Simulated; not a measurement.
**Be5Au: settings compared**

Launch command:

```bash
dft run input.yaml --threads 1 --pin off --max-ram 2560MiB --backend cpu --events-out ev --progress --plain --runs-dir out
```

The input file (plane waves):

```yaml
crystal:
  lattice:
    - [0.0, 3.036734, 3.036734]
    - [3.036734, 0.0, 3.036734]
    - [3.036734, 3.036734, 0.0]
  atoms:
    - { symbol: Be, position: [0.625, 0.625, 0.625] }
    - { symbol: Be, position: [0.125, 0.625, 0.625] }
    - { symbol: Be, position: [0.625, 0.625, 0.125] }
    - { symbol: Be, position: [0.625, 0.125, 0.625] }
    - { symbol: Au, position: [0.0, 0.0, 0.0] }
    - { symbol: Be, position: [0.25, 0.25, 0.25] }
  symmetry: { tolerance: 0.0003 }
kpoints:
  mp_grid: { grid: [5, 5, 5], shift: [0, 0, 0] }
magnetization:
  spin_polarized: false
scf:
  occupations: { method: fermi_dirac }
hamiltonian:
  pseudopotentials: { kind: paw }
  xc: pbe
basis:
  ecutwfc: 420
output:
  forces: true
  stress: true
  eigenvalues: true
```

Origin of the cell: a database entry, scaled a little.

The smearing width isn't typed, so it takes its default of 0.1 eV.

Output of this run (shortened):

```
Pseudopotentials: kind: paw
Pseudopotential: Be, paw, valence charge 2, recommended cutoff 420 eV (normal), Be.paw
Pseudopotential: Au, paw, valence charge 19, recommended cutoff 420 eV (normal), Au.paw
Functional definition: PBE
  exchange = pbe_x(kappa = kappa, mu = beta*pi^2/3)
  correlation = pbe_c(beta = beta)
Crystal: 6 atoms, lattice volume = 56.008 Å³
Basis set: ecut = 420 eV, 1067 PW (Γ), exchange–correlation on 60×60×60 points (8 copies of the dense FFT grid, shifted against one another)
Bands: 21, of which v1, the nominal top of the filled ones, is band 15 counted from 1 (14 counted from 0)
Symmetry: 24 space group operations
Space group: F-43m (ITA 216), of the structure as read, at distance tolerance 1.1e-3 Å
k-points: 10 of 125 (time reversal used)
[… 4 lines left out …]
Initial density: superposition of atomic densities (neutral atoms: chi_scale 0, normalization atom), corrected by the library's trained network
Functional: x = pbe(κ = 0.804, μ = 0.219515), c = pbe(β = 0.066725)
SCF iter   1: F=—  HF=-13613.702748 eV  Δρ=1.51e-3  dr2=1.45e-3
SCF iter   2: F=—  HF=-13613.702353 eV  Δρ=6.05e-4  dr2=8.80e-5
SCF iter   3: F=—  HF=-13613.702307 eV  Δρ=1.73e-4  dr2=5.10e-6
SCF iter   4: F=—  HF=-13613.702304 eV  Δρ=1.88e-5  dr2=1.57e-7
SCF iter   5: F=-13613.702304 eV  HF=-13613.702304 eV  Δρ=4.12e-6  dr2=3.47e-9
SCF iter   6: F=-13613.702304 eV  HF=-13613.702304 eV  Δρ=4.81e-7  dr2=6.82e-11
SCF 1 converged in 6 iterations: F = -13613.702304 eV  dr2 = 6.82e-11
SCF converged after 6 iterations
Free energy (F): -13613.702304 eV
Harris-Foulkes:  -13613.702304 eV  (|F-HF|=3.64e-12)
Internal energy: -13613.662025 eV  (E = F + TS)
E sigma→0 (E₀):  -13613.682165 eV
Entropy (-TS):   -0.040280 eV (-6.713 meV/atom)
Fermi energy:    12.613368 eV
--- Per-component energies (eV) ---
  E_band       = -322.866155
  E_kinetic    = 707.009389
  E_local      = -2771.980797  (includes V_loc(G=0)·N_el)
  E_nonlocal   = 91.508364
  E_hartree    = 1198.142505
  E_xc         = -328.478733
  E_vxc        = -381.546295  (∫ρ·V_xc dr)
  E_paw        = -10001.533845  (= ΣΔE_a)
  E_vpaw       = -364.143535  (= ΣTr[D̂ρ^β])
  E_aug_tail   = 0.001386  (compensation charges beyond the density's cutoff)
  E_ewald      = -2508.330293
  E_smearing   = -0.040280  (= −TS)
  Σ components = -13613.702304   (vs F -13613.702304, Δ=0.00e0)
--- Forces (eV/Å), atoms counted from 1 ---
  atom   1  Be    -0.038060    -0.038060    -0.038060
  atom   2  Be    -0.038060     0.038060     0.038060
  atom   3  Be     0.038060     0.038060    -0.038060
  atom   4  Be     0.038060    -0.038060     0.038060
  atom   5  Au     0.000000     0.000000     0.000000
  atom   6  Be    -0.000000    -0.000000    -0.000000
  max |Σ_I F_I| component: 4.63e-17 eV/Å
--- Stress (GPa, compression-positive) ---
        2.767709       0.000000      -0.000000
        0.000000       2.767709       0.000000
       -0.000000       0.000000       2.767709
  P = ⅓ Tr σ = 2.7677 GPa (27.677 kbar)
```

The same input was run again with these changes:

1. `hamiltonian.xc` pbe → rpbe
2. `scf.algorithm` default → direct_min; `magnetization` { spin_polarized: false } → { spin_polarized: true } (starts: ferro); `basis.ecutwfc` 420 → "500 eV"; typed moments: Be1 2, Be2 2, Be3 3, Be4 1, Au5 2, Be6 1
3. `crystal.symmetry` { tolerance: 0.0003 } → { detect: false }; `hamiltonian.xc` pbe → r2scan
4. `scf.lower_state_search` default → "off"

```csv
run,end,SCF iterations,P (GPa),max force component (eV/Å),moment (μB),ΔE(σ→0) (meV/atom)
base,converged,6,2.77,0.038,–,0
1,converged,6,6.01,0.044,–,–
2,converged,14,2.77,0.038,0.00,-0.43
3,converged,7,1.67,0.027,–,–
4,converged,6,2.77,0.038,–,0.00
```

Energies are compared only where functional, datasets, charge and starting cell are the same.

Caveats of the base run: no moments, though an odd count or open d shells may carry them; no spin-orbit coupling, though heavy elements are present; the k mesh is coarse if the cell is a metal.

Run 1: forces of this functional can be a tenth off on datasets made under PBE.
Run 2: a starting moment was lost.
Run 3: the cutoff lies below the datasets' advice.

The base run ran for 1.3 s on 1 thread of Arm Neoverse V1, on a shared host, peak memory 0.29 GiB, from the program's own first density.
